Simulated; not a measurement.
Write the native input for the program that does the following.

- Task: relaxation of cell and atoms
- Functional: BLYP
- Potentials or basis: built-in PAW
- Cutoff: 420 eV (not typed: the program's choice for these potentials)
- k mesh: 9 × 9 × 4
- Occupations: fermi-dirac, width 0.05 eV
- Spin: no spin polarisation

MoS2:

```xyz
3
Lattice="3.2275 0.0000 0.0000 -1.6137 2.7951 0.0000 0.0000 0.0000 6.3125" Properties=species:S:1:pos:R:3 pbc="T T T"
Mo    0.0000    0.0000    3.1562
S     1.6137    0.9317    4.7008
S     0.0000    1.8634    1.6117
```

Measurements of this composition are mostly on another form, of space group No. 194.

These files were run (other wordings do the same):

input.yaml

```yaml
crystal:
  lattice:
    - [3.2274645616, 0.0, 0.0]
    - [-1.6137322808, 2.7950663001, 0.0]
    - [0.0, 0.0, 6.31247342]
  atoms:
    - { symbol: Mo, position: [0.0, 0.0, 0.5] }
    - { symbol: S, position: [0.6666666667, 0.3333333333, 0.74468068] }
    - { symbol: S, position: [0.3333333333, 0.6666666667, 0.25531932] }
hamiltonian:
  xc: blyp
  pseudopotentials: { kind: paw }
kpoints:
  mp_grid: { grid: [9, 9, 4] }
scf:
  occupations: { method: fermi_dirac, width: 0.05 }
output:
  forces: true
  stress: true
relax:
  f_tol: 0.01
  max_steps: 40
  cell: { stress_tol: 0.05 }
```

Potentials or basis: built-in PAW.

Run with:

```sh
$ dft run input.yaml --threads 2 --pin off --max-ram 5632MiB --backend cpu --events-out ev --progress --plain --runs-dir out
```

Results of the run:

| Item | Value |
| --- | --- |
| Relaxed volume | 29.81 Å³/atom |
| Relaxed cell | a = 3.310 Å, b = 3.310 Å, c = 9.425 Å, α = 90.00°, β = 90.00°, γ = 120.00° |
| Space group after relaxing (to 0.05 Å) | P-3m1 (No. 164) |
| Energy gained by relaxing | 43.2 meV/atom |
| Ionic steps | 26 |
| Pressure after relaxing | 0.0 GPa |
| Largest force after relaxing | 0.004 eV/Å |

Caveat: the volume moved by over 15 %; the plane-wave basis is chosen anew once the cell has moved, so the energies of steps on either side of that aren't comparable; this functional lacks dispersion, which binds the layers, so the pressure and a relaxed spacing across them are unreliable, and here the layers came unbound; the PAW data sets come from PBE, with cores solved anew for the run's functional, which leaves a small shift of forces and pressure.

It took 69 s on 2 threads of Intel(R) Xeon(R) Processor @ 2.50GHz (Skylake/Cascade Lake) (shared host), peak memory 0.42 GiB.
